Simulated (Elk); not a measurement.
Crystal: TiCo.

```
Co Ti
1.0
     2.98611    0.00000    0.00000
     0.00000    2.98611    0.00000
     0.00000    0.00000    2.98611
Co Ti
1 1
Direct
  0.50000 0.50000 0.50000
  0.00000 0.00000 0.00000
```

The cell comes from a database or a generator and needn't be the stable form of this composition.

Base run:

* Program: Elk 11.2.3 (patched build)
* Functional: PBE
* Potentials or basis: APW+lo
* rgkmax: 8
* k mesh: 9 × 9 × 9
* Occupations: fermi-dirac, width 0.05 eV
* Spin: collinear spin, ferromagnetic start
* Seed fields in the spheres: [2.0, 1.0] a.u.

Its results: net moment 0.81 μB per cell; site moments Co +0.91; Ti -0.03 μB.

Problem. The run is repeated on the same cell with these changes: functional from PBE to LDA. What comes out?

Solution. Net moment 0.48 μB per cell; site moments Co +0.52; Ti -0.02 μB.

Caveats: no other magnetic states were tried; some core charge leaks from the spheres.

Wall time of the runs with 2 atoms in the input: PBE band structure, 88 s; LDA band structure, 1.7 min. They ran on 2 threads of AMD EPYC 7R43 (Zen 3). Launch command: `OMP_NUM_THREADS=2 elk`. Each time covers all that its run computed. The hosts were shared with other jobs, which can slow a run.
